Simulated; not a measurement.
Wanted: the native input for a run.

```
Task                : single point
Functional          : PBE
Potentials or basis : built-in PAW
Cutoff              : 420 eV (not typed: the program's choice for these potentials)
k mesh              : 9 × 9 × 9
Occupations         : gaussian, width 0.013 eV
Spin                : no spin polarisation
```

Crystal: ZrS.

```xyz
2
Lattice="0.0000 2.6250 2.6250 2.6250 0.0000 2.6250 2.6250 2.6250 0.0000" Properties=species:S:1:pos:R:3 pbc="T T T"
Zr    0.0000    0.0000    0.0000
S     2.6250    2.6250    2.6250
```

One way to write it, as run:

input.yaml

```yaml
crystal:
  lattice:
    - [0.0, 2.625, 2.625]
    - [2.625, 0.0, 2.625]
    - [2.625, 2.625, 0.0]
  atoms:
    - { symbol: Zr, position: [0.0, 0.0, 0.0] }
    - { symbol: S, position: [0.5, 0.5, 0.5] }
hamiltonian:
  xc: pbe
  pseudopotentials: { kind: paw }
kpoints:
  mp_grid: { grid: [9, 9, 9] }
scf:
  occupations: { method: gaussian, width: 0.013 }
output:
  forces: true
  stress: true
  eigenvalues: true
```

Potentials or basis: built-in PAW.

Launch:

```console
$ dft run input.yaml --threads 2 --pin off --max-ram 5632MiB --backend cpu --events-out ev --progress --plain --runs-dir out
```

It gave:

```json
{
  "Pressure": "-1.7 GPa",
  "Band gap on the k mesh": "none (metal or under the smearing width)"
}
```

It took 0.51 s on 2 threads of Intel(R) Xeon(R) 6975P-C (Granite Rapids), on a shared host, peak memory 0.34 GiB.
